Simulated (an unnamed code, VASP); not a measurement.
**Two plane-wave programs on MgSi**

File INCAR:

```
PREC = Accurate ; ENCUT = 520
EDIFF = 1E-7 ; ISMEAR = 0
SIGMA = 0.15 ; LREAL = False
LASPH = True ; NELM = 100
ALGO = Fast ; ISIF = 2
LWAVE = False ; LCHARG = True
GGA = PS ; LELF = True
LVHAR = True ; NBANDS = 10
```

The input KPOINTS:

```
Automatic mesh
0
Gamma
  16 16 12
```

File POSCAR:

```
MgSi
1.0
    2.9083940000      0.0000000000      0.0654388650
    0.0000000000      2.9083940000      0.0000000000
    0.0923271075      0.0000000000      4.1034270000
Mg Si
1 1
Direct
    0.0000000000      0.0000000000      0.0000000000
    0.5000000000      0.5000000000      0.5000000000
```

Input for the unnamed code:

```yaml
crystal:
  lattice:
    - [2.908394, 0.0, 0.065438865]
    - [0.0, 2.908394, 0.0]
    - [0.0923271075, 0.0, 4.103427]
  atoms:
    - { symbol: Mg, position: [0.0, 0.0, 0.0] }
    - { symbol: Si, position: [0.5, 0.5, 0.5] }
basis:
  ecutwfc: 420
kpoints:
  mp_grid: { grid: [16, 16, 12] }
hamiltonian:
  xc: pbesol
scf:
  occupations: { method: gaussian, width: 0.15 }
output:
  forces: true
  stress: true
  eigenvalues: true
```

Change from the starting cell: strain +0.0450 x Voigt [0, 0, 0, 0, 1, 0], atoms carried along.

Alike in both runs: task single point; functional PBEsol; k mesh 16 × 16 × 12; occupations gaussian, width 0.15 eV; no spin polarisation.

|  | VASP | unnamed code |
| --- | --- | --- |
| version | VASP 6.6.1 | unnamed code |
| potentials or method | VASP PAW PBE potentials, release 64 (Mg, Si) | scalar-relativistic, plane waves, PAW |
| plane-wave cutoff (eV) | 520 | 420 |
| valence electrons in the cell | 6 | 14 |

The unnamed code gave:

- gap on the k mesh at the Fermi level (eV): none
- pressure (GPa): -1.4
- largest component of the traceless stress (GPa): 1.47

**Question.** Estimate VASP's values.

**Answer.** gap on the k mesh at the Fermi level (eV): none; pressure (GPa): -1.5; largest component of the traceless stress (GPa): 1.49.

A gap of «none» marks a metal or a gap that the smearing closes. The two sets of potentials don't hold the same shells in valence.

Caveats: the PAW data sets were made with another functional, which shifts forces and pressure a little (VASP).

Run times:

- unnamed code: 26 s of wall time on 1 thread of an Arm Neoverse N1, started by `dft run input.yaml --threads 1 --pin off --max-ram 1228MiB --backend cpu --events-out ev --progress --plain --runs-dir out`.

Each time is that of a single run on a shared host, so it is rough. A time includes anything else that the run computed. The unnamed code was a development build.
